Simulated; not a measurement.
# SnS2: stress in a strained cell

Aim: deform SnS2 (equal xx and yy strain of -2 %) and compute stress, forces and field gradients with LAPW, PAW and all-electron datasets made for the crystal.

Program: an electronic-structure code. Level of theory: DFT PBEsol, scalar-relativistic. These are calculated values, not measurements.

### Step 1. The starting structure

It takes space group P-3m1 (No. 164, trigonal). The conventional cell has a = 3.598 Å, b = 3.598 Å, c = 5.494 Å, α = 90.00°, β = 90.00°, γ = 120.00°. Sn (site symmetry -3m) has 6 S at 2.53 Å as nearest neighbours. S (site symmetry 3m) is surrounded by 3 Sn at 2.53 Å.

Coordinates:

```cif
data_structure
_symmetry_space_group_name_H-M 'P-3m1'
_symmetry_Int_Tables_number 164
_cell_length_a 3.5983
_cell_length_b 3.5983
_cell_length_c 5.4940
_cell_angle_alpha 90.000
_cell_angle_beta 90.000
_cell_angle_gamma 120.000
_cell_volume 61.60
loop_
_atom_site_label
_atom_site_type_symbol
_atom_site_symmetry_multiplicity
_atom_site_Wyckoff_symbol
_atom_site_fract_x
_atom_site_fract_y
_atom_site_fract_z
_atom_site_occupancy
Sn1 Sn 1 a 0.00000 0.00000 0.00000 1
S1 S 2 d 0.66667 0.33333 0.26390 1
```

The file gives the conventional cell by its symmetry; the runs use the cell typed in the input.

Atoms are numbered in the order of the input: Sn1, S2, S3.

### Step 2. The deformed structure

Space group P-3m1 before, P-3m1 after.

### Step 3. All-electron LAPW

input.yaml

```yaml
crystal:
  lattice:
    - [3.5263343351, 0.0, 0.0]
    - [-1.7631671675, 3.0538951164, 0.0]
    - [0.0, 0.0, 5.494]
  atoms:
    - { symbol: Sn, position: [0.0, 0.0, 0.0] }
    - { symbol: S, position: [0.6666666667, 0.3333333333, 0.2639] }
    - { symbol: S, position: [0.3333333333, 0.6666666667, 0.7361] }
kpoints:
  mp_grid: { grid: [10, 10, 6] }
  band_path:
    path:
      - [0.0, 0.0, 0.0]
      - [0.5, 0.0, 0.0]
      - [0.3333333333, 0.3333333333, 0.0]
      - [0.0, 0.0, 0.0]
      - [0.0, 0.0, 0.5]
      - [0.5, 0.0, 0.5]
      - [0.3333333333, 0.3333333333, 0.5]
      - [0.0, 0.0, 0.5]
      - [0.5, 0.0, 0.5]
    npoints: 5
scf:
  occupations: { method: fermi_dirac, width: 0.01 }
hamiltonian:
  xc: pbesol
  pseudopotentials: { kind: all_electron, lapw: { basis_error: 0.001 } }
output:
  forces: true
  stress: true
  eigenvalues: true
```

Command:

```
$ dft run input.yaml --threads 1 --pin off --max-ram 6144MiB --backend cpu --events-out ev --progress --plain --runs-dir out
```

Output:

```text
LAPW: plane waves up to 8.122 Å⁻¹, error target 1.0e-3 eV per atom; small_component_spin mean_spin; S in spheres of 1.087 Å, 14 of its electrons in bands, Dirac shells []; Sn in spheres of 1.412 Å, 22 of its electrons in bands, Dirac shells []
Engine: dft
Pseudopotentials: kind: all_electron
Pseudopotential: Sn, LAPW, valence charge 22, Koelling and Harmon's equation, gaussian nucleus
Pseudopotential: S, LAPW, valence charge 14, Koelling and Harmon's equation, gaussian nucleus
Functional definition: PBEsol
  exchange = pbesol_x
  correlation = pbesol_c
Crystal: 3 atoms, lattice volume = 59.165 Å³
Basis set: ecut = 251.3262677536375 eV, 537 PW (Γ), exchange–correlation at level 2
Bands: 30, of which v1, the nominal top of the filled ones, is band 25 counted from 1 (24 counted from 0)
Symmetry: 12 space group operations
Space group: P-3m1 (ITA 164), of the structure as read, at distance tolerance 3.9e-5 Å
k-points: 72 of 600
Non-local potential: Sn, projectors of the file, none
Non-local potential: S, projectors of the file, none
Initial density: superposition of atomic densities (chi_scale 0.1, normalization cell, long waves kept (reshape's long-wave potential 0.11 eV rms))
Initial wavefunctions: plane waves of lowest kinetic energy (no species holds an atomic orbital)
Functional: x = pbesol(κ = 0.804, μ = 0.12345679012345678), c = pbesol(β = 0.046)
iter 1 solved again at ethr=2.46e-3 eV; its pass at ethr=1.00e-1 eV (dr2=1.23e0 eV) is discarded
SCF iter   1: F=—  HF=-189707.614704 eV  |F-HF|=—  |Δ(HF+E_count)|=         —  Δρ=3.85e-2  dr2=1.23e0  ethr=2.46e-3  ⟨swp⟩=2.0  Hψ=14855  notcnv=0
preconditioner: auto → Resta (q_TF=auto, 2.653 Å⁻¹)  ε∞=3.2  [insulator: Δε(μ)=1.695 eV  Ē_g=16.552 eV  σ=0.010 eV  W_gap=1.00  n_scr=22 (ndim 8)  ℏωp=24.6 eV  f_vac=0.026  D(μ)=0.00/eV (n_scr^D=0)  ε∞_Penn≈3.2]
SCF iter   2: F=—  HF=-189707.166670 eV  |F-HF|=—  |Δ(HF+E_count)|=   4.48e-1  Δρ=1.67e-2  dr2=1.87e-1  ethr=2.46e-3  ⟨swp⟩=3.0  Hψ=6338  notcnv=0
SCF iter   3: F=—  HF=-189707.124100 eV  |F-HF|=—  |Δ(HF+E_count)|=   4.26e-2  Δρ=7.20e-3  dr2=3.44e-2  ethr=3.74e-4  ⟨swp⟩=2.0  Hψ=6193  notcnv=0
iter 4 solved again at ethr=2.90e-6 eV; its pass at ethr=6.87e-5 eV (dr2=1.45e-3 eV) is discarded
SCF iter   4: F=—  HF=-189707.121487 eV  |F-HF|=—  |Δ(HF+E_count)|=         —  Δρ=1.49e-3  dr2=1.43e-3  ethr=2.90e-6  ⟨swp⟩=2.0  Hψ=10788  notcnv=0
the basis was enlarged: its passes take 1.4 MiB over the memory plan, 1 of 1 planned eigensolver slots
SCF iter   5: F=—  HF=-189707.121367 eV  |F-HF|=—  |Δ(HF+E_count)|=   1.19e-4  Δρ=3.62e-4  dr2=7.78e-5  ethr=2.86e-6  ⟨swp⟩=2.1  Hψ=6199  notcnv=0
SCF iter   6: F=—  HF=-189707.121409 eV  |F-HF|=—  |Δ(HF+E_count)|=   4.16e-5  Δρ=1.56e-4  dr2=1.43e-5  ethr=1.56e-7  ⟨swp⟩=3.0  Hψ=6008  notcnv=0
SCF iter   7: F=—  HF=-189707.121430 eV  |F-HF|=—  |Δ(HF+E_count)|=   2.12e-5  Δρ=3.00e-5  dr2=8.01e-7  ethr=2.87e-8  ⟨swp⟩=3.0  Hψ=6263  notcnv=0
SCF iter   8: F=-189707.121432 eV  HF=-189707.121432 eV  |F-HF|=3.60e-8  |Δ(HF+E_count)|=   1.32e-6  Δρ=7.82e-6  dr2=5.08e-8  ethr=1.60e-9  ⟨swp⟩=3.0  Hψ=6389  notcnv=0
SCF 1 converged in 8 iterations: F = -189707.121432 eV  dr2 = 5.08e-8
NSCF: frozen V_eff on 41 k-points
SCF converged after 8 iterations
Free energy (F): -189707.121432 eV
Harris-Foulkes:  -189707.121432 eV  (|F-HF|=3.60e-8)
Internal energy: -189707.121432 eV  (E = F + TS)
E sigma→0 (E₀):  -189707.121432 eV
Fermi energy:    11.205536 eV
--- Per-component energies (eV) ---
  E_band       = -3147.802079
  E_kinetic    = 198483.510732
  E_xc         = -5786.489044
  E_electrostatic = -382404.143119  (all electrons and nuclei)
  E_smearing   = -0.000000  (= −TS)
  E_closure    = 0.000000  (closes the sum)
  E_atoms      = -189693.124775  (free atoms, spherical and without spin; not in F)
  Σ components = -189707.121432   (vs F -189707.121432, Δ=0.00e0)
  Basis errors (estimates in eV, not in F): energy 4.9e-4 per atom: plane waves 4.5e-4 (2.5e-4 summed), levels above the bands 1.4e-276, relativity 1.1e-8, radial functions 4.4e-5, core shells 3.4e-8; eigenvalues (radial functions only) 1.3e-6; not estimated: angular momenta, meshes, grids; target (lapw.basis_error) 1.0e-3; muffin-tin radii S 1.087 Å, Sn 1.412 Å
--- Forces (eV/Å), atoms counted from 1 ---
  atom   1  Sn     0.00000000     0.00000000    -0.00000000
  atom   2  S      0.00000000     0.00000000     0.68228817
  atom   3  S     -0.00000000    -0.00000000    -0.68228817
  max |Σ_I F_I| component: 9.25e-18 eV/Å
--- Stress (GPa, compression-positive) ---
       10.911190      -0.000000       0.000000
       -0.000000      10.911190       0.000000
        0.000000       0.000000       9.617663
  P = ⅓ Tr σ = 10.4800 GPa (104.800 kbar)
--- Band table (eV; the first three rows and the last of 72) ---
  k-point 0: bands = ["-193.7759", "-193.7759", "-138.8369", "-138.8369", "-138.8369", "-138.8369", "-138.8059", "-138.8059", "-118.3196", "-74.1743", "-74.1743", "-74.1614", "-10.6430", "-10.6430", "-10.5770", "-10.5358", "-10.5358", "-4.3070", "-1.7077", "3.9861", "9.6877", "9.6877", "9.9159", "9.9159", "10.6236", "12.8039", "13.9532", "15.9981", "15.9981", "19.3640"]
  k-point 1: bands = ["-193.7759", "-193.7759", "-138.8369", "-138.8369", "-138.8369", "-138.8369", "-138.8059", "-138.8059", "-118.3196", "-74.1743", "-74.1743", "-74.1614", "-10.6431", "-10.6431", "-10.5768", "-10.5358", "-10.5358", "-4.2404", "-1.8874", "4.3501", "9.6206", "9.6206", "9.8952", "10.0091", "10.0091", "13.2981", "14.0101", "15.8689", "15.8689", "19.2503"]
  k-point 2: bands = ["-193.7759", "-193.7759", "-138.8369", "-138.8369", "-138.8369", "-138.8369", "-138.8059", "-138.8059", "-118.3196", "-74.1743", "-74.1743", "-74.1614", "-10.6430", "-10.6430", "-10.5764", "-10.5359", "-10.5359", "-4.0808", "-2.2494", "5.2441", "8.6016", "9.5428", "9.5428", "10.1408", "10.1408", "13.9312", "14.1345", "15.6315", "15.6315", "18.8826"]
  k-point 71: bands = ["-193.7759", "-193.7759", "-138.8369", "-138.8369", "-138.8369", "-138.8369", "-138.8059", "-138.8059", "-118.3196", "-74.1753", "-74.1750", "-74.1613", "-10.7002", "-10.6599", "-10.5502", "-10.5290", "-10.4961", "-1.4083", "-1.1108", "2.8769", "5.3986", "5.6950", "6.3463", "10.0500", "10.1098", "13.8556", "15.4582", "15.6644", "17.4053", "18.7786"]
```

Run time: 30 s. Hardware: 1 thread of Arm Neoverse V2, shared host; peak memory 0.47 GiB.

Result: pressure 10.48 GPa; gap 1.17 eV; largest force 0.682 eV/Å.

### Step 4. PAW on the default files

input.yaml

```yaml
crystal:
  lattice:
    - [3.5263343351, 0.0, 0.0]
    - [-1.7631671675, 3.0538951164, 0.0]
    - [0.0, 0.0, 5.494]
  atoms:
    - { symbol: Sn, position: [0.0, 0.0, 0.0] }
    - { symbol: S, position: [0.6666666667, 0.3333333333, 0.2639] }
    - { symbol: S, position: [0.3333333333, 0.6666666667, 0.7361] }
kpoints:
  mp_grid: { grid: [10, 10, 6] }
scf:
  occupations: { method: fermi_dirac, width: 0.01 }
hamiltonian:
  xc: pbesol
  pseudopotentials: { kind: paw }
output:
  forces: true
  stress: true
  eigenvalues: true
  efg: { contact_densities: true }
  write_density: true
  write_potential: true
  elf: true
  volumetric_format: npy
```

Command:

```
$ dft run input.yaml --threads 1 --pin off --max-ram 6144MiB --backend cpu --events-out ev --progress --plain --runs-dir out
```

Output:

```text
Sn: output.efg is read without spin–orbit coupling, which moves field gradients at and beside such atoms by some per cent and up to a factor of two; PAW files take it under magnetization.noncollinear and magnetization.spin_orbit
[... 1 set-up line as earlier in the session ...]
Pseudopotentials: kind: paw
Pseudopotential: Sn, paw, valence charge 14, recommended cutoff 420 eV (normal)
Pseudopotential: S, paw, valence charge 6, recommended cutoff 420 eV (normal)
[... 3 set-up lines as earlier in the session ...]
Crystal: 3 atoms, lattice volume = 59.165 Å³
Basis set: ecut = 420 eV, 1141 PW (Γ), exchange–correlation on 48×48×80 points (8 copies of the dense FFT grid, shifted against one another)
Bands: 17, of which v1, the nominal top of the filled ones, is band 13 counted from 1 (12 counted from 0)
[... 2 set-up lines as earlier in the session ...]
k-points: 72 of 600
Non-local potential: Sn, projectors of the file, l = 0: 2, l = 1: 2, l = 2: 2, l = 3: 2
Non-local potential: S, projectors of the file, l = 0: 2, l = 1: 2, l = 2: 2
PAW form: soft (Blöchl's): semilocal exchange-correlation on the pseudo side does not see the compensation charge
PAW frozen core: Sn, regenerated for the run's functional, and the local potential with it (the file was generated under x = pbe(κ = 0.804, μ = 0.2195149727645171), c = pbe(β = 0.06672455060314922))
PAW frozen core: S, regenerated for the run's functional, and the local potential with it (the file was generated under x = pbe(κ = 0.804, μ = 0.2195149727645171), c = pbe(β = 0.06672455060314922))
PAW one-centre angular grid: Sn, 590 points (default); XC on 64 Gauss nodes
PAW one-centre angular grid: S, 110 points (default); XC on 64 Gauss nodes
Initial density: superposition of atomic densities (neutral atoms: chi_scale 0, normalization atom), corrected by the library's trained network
Initial wavefunctions: pseudopotential atomic-orbital guess
[... 1 set-up line as earlier in the session ...]
SCF iter   1: F=—  HF=-7720.633361 eV  |F-HF|=—  |Δ(HF+E_count)|=         —  Δρ=5.32e-3  dr2=2.72e-2  ethr=1.77e-3  ⟨swp⟩=6.6  Hψ=7412  notcnv=0
preconditioner: auto → Resta (q_TF=auto, 2.379 Å⁻¹)  ε∞=3.3  [insulator: Δε(μ)=1.106 eV  Ē_g=16.407 eV  σ=0.010 eV  W_gap=1.00  n_scr=22 (ndim 8)  ℏωp=24.6 eV  f_vac=0.008  D(μ)=0.00/eV (n_scr^D=0)  ε∞_Penn≈3.3]
SCF iter   2: F=—  HF=-7720.624343 eV  |F-HF|=—  |Δ(HF+E_count)|=   9.02e-3  Δρ=2.28e-3  dr2=3.19e-3  ethr=1.05e-4  ⟨swp⟩=2.7  Hψ=2305  notcnv=0
SCF iter   3: F=—  HF=-7720.623541 eV  |F-HF|=—  |Δ(HF+E_count)|=   8.01e-4  Δρ=5.30e-4  dr2=1.25e-4  ethr=1.23e-5  ⟨swp⟩=2.2  Hψ=2460  notcnv=0
SCF iter   4: F=—  HF=-7720.623542 eV  |F-HF|=—  |Δ(HF+E_count)|=   1.23e-6  Δρ=2.36e-4  dr2=2.54e-5  ethr=4.82e-7  ⟨swp⟩=2.1  Hψ=2133  notcnv=0
SCF iter   5: F=—  HF=-7720.623528 eV  |F-HF|=—  |Δ(HF+E_count)|=   1.41e-5  Δρ=3.13e-5  dr2=5.93e-7  ethr=9.78e-8  ⟨swp⟩=2.2  Hψ=1811  notcnv=0
SCF iter   6: F=-7720.623529 eV  HF=-7720.623529 eV  |F-HF|=2.98e-8  |Δ(HF+E_count)|=   3.01e-7  Δρ=6.11e-6  dr2=1.95e-8  ethr=3.85e-10  ⟨swp⟩=10.1  Hψ=9656  notcnv=0
SCF 1 converged in 6 iterations: F = -7720.623529 eV  dr2 = 1.95e-8
SCF converged after 6 iterations
Free energy (F): -7720.623529 eV
Harris-Foulkes:  -7720.623529 eV  (|F-HF|=2.98e-8)
Internal energy: -7720.623529 eV  (E = F + TS)
E sigma→0 (E₀):  -7720.623529 eV
Fermi energy:    9.271526 eV
--- Per-component energies (eV) ---
  E_band       = -75.311416
  E_kinetic    = 406.323869
  E_local      = -1380.107721  (includes V_loc(G=0)·N_el)
  E_nonlocal   = 29.729986
  E_hartree    = 758.203160
  E_xc         = -571.917481
  E_vxc        = -272.785155  (∫ρ·V_xc dr)
  E_paw        = -5240.153289  (= ΣΔE_a)
  E_vpaw       = -374.879356  (= ΣTr[D̂ρ^β])
  E_aug_tail   = 0.000003  (compensation charges beyond the density's cutoff)
  E_ewald      = -1723.110794
  E_core_change = 0.408738  (= ΣΔE_core)
  E_smearing   = -0.000000  (= −TS)
  E_closure    = -0.000000  (closes the sum)
  Σ components = -7720.623529   (vs F -7720.623529, Δ=0.00e0)
--- Forces (eV/Å), atoms counted from 1 ---
  atom   1  Sn     0.00000000    -0.00000000    -0.00000000
  atom   2  S     -0.00000000    -0.00000000     0.68584439
  atom   3  S      0.00000000     0.00000000    -0.68584439
  max |Σ_I F_I| component: 1.85e-17 eV/Å
--- Stress (GPa, compression-positive) ---
       10.932737      -0.000000       0.000000
       -0.000000      10.932737       0.000000
        0.000000       0.000000       9.638621
  P = ⅓ Tr σ = 10.5014 GPa (105.014 kbar)
--- PAW observables at the nuclei: V_zz in 10²¹ V/m², potentials from the cell's mean, atoms counted from 1 ---
  atom   1  Sn V_zz =    +0.708394   η = 0.0000   by run symmetry: allowed
            electrostatic potential = -8171.807896 V   contact ρ = 1234517.003917 e/Å³
  atom   2  S  V_zz =    -3.539762   η = 0.0000   by run symmetry: allowed
            electrostatic potential = -1636.252650 V   contact ρ = 19704.508423 e/Å³
  atom   3  S  V_zz =    -3.539762   η = 0.0000   by run symmetry: allowed
            electrostatic potential = -1636.252650 V   contact ρ = 19704.508423 e/Å³
--- Band table (eV; the first three rows and the last of 72) ---
  k-point 0: bands = ["-12.5661", "-12.5661", "-12.4985", "-12.4579", "-12.4579", "-6.2450", "-3.6445", "2.0536", "7.7525", "7.7525", "7.9805", "7.9805", "8.6927", "10.8632", "12.0166", "14.0620", "14.0620"]
  k-point 1: bands = ["-12.5661", "-12.5661", "-12.4983", "-12.4580", "-12.4580", "-6.1785", "-3.8240", "2.4175", "7.6854", "7.6854", "7.9627", "8.0737", "8.0737", "11.3586", "12.0733", "13.9328", "13.9328"]
  k-point 2: bands = ["-12.5661", "-12.5661", "-12.4980", "-12.4580", "-12.4580", "-6.0191", "-4.1856", "3.3120", "6.6676", "7.6075", "7.6075", "8.2053", "8.2053", "11.9921", "12.1973", "13.6953", "13.6953"]
  k-point 71: bands = ["-12.6226", "-12.5820", "-12.4734", "-12.4520", "-12.4176", "-3.3452", "-3.0470", "0.9391", "3.4627", "3.7602", "4.4106", "8.1166", "8.1759", "11.9202", "13.5225", "13.7284", "15.4705"]
```

It took 6.3 s on 1 thread of Arm Neoverse V2, shared host; peak memory 0.4 GiB.

This run gives: pressure 10.50 GPa; gap on the k mesh 1.16 eV; largest force 0.686 eV/Å; Vzz Sn1 0.71 (η = 0.00), S2 -3.54 (η = 0.00) (10²¹ V/m²).

Density in a lattice plane of the grid's cell (edges 3.53 and 5.49 Å, at 0.000 of the third edge), which holds Sn.

Ten even steps from '0' (0.02 e/Å³) to '9' (16.83 e/Å³):
```
6521000000000125
2210000000000012
0000000000000000
0000000000000000
0000000000000000
0000000000000000
0000000000000000
0000000000000000
0000000000000000
0000000000000000
0000000000000000
0000000000000000
0000000000000000
0000000000000000
0000000000000000
0000000000000000
0000000000000000
2210000000000012
6521000000000125
9741000000000147
```
Columns run along the first of these edges and rows up along the second, over one cell in 16 and 20 even steps from the bottom left corner. Atoms in the plane (fractional): Sn at (0.00, 0.00).

ELF in the same plane.

Ten even steps from ' ' (0.00) to '@' (0.77):
```
    ..::------::::::------::..  
....::----====++++++====----::..
--------==++##########++==------
::::----++##%%@@@@@@%%##++----::
::::::==**%%@@@@@@@@@@%%**==::::
......--++##@@@@@@@@@@##++--....
    ..::==##%%@@@@@@%%##==::..  
      ..::==**######**==::..    
        ....::::::::::....      
              ......            
        ....::::::::::....      
      ..::==**######**==::..    
    ..::==##%%@@@@@@%%##==::..  
......--++##@@@@@@@@@@##++--....
::::::==**%%@@@@@@@@@@%%**==::::
::::----++##%%@@@@@@%%##++----::
--------==++##########++==------
....::----====++++++====----::..
    ..::------::::::------::..  
      ::--::::::..::::::--::    
```
Columns run along the first of these edges and rows up along the second, over one cell in 16 and 20 even steps from the bottom left corner. Atoms in the plane (fractional): Sn at (0.00, 0.00).

Both are smooth fields of the valence electrons: close to the nuclei they are not physical.

Outside the cores ELF peaks at 0.93 beside S, off the lines to its neighbours, 0.9 Å from S; 0.87 on the S–Sn line, 0.8 Å from S.

(Continued in part 2 of 2.)
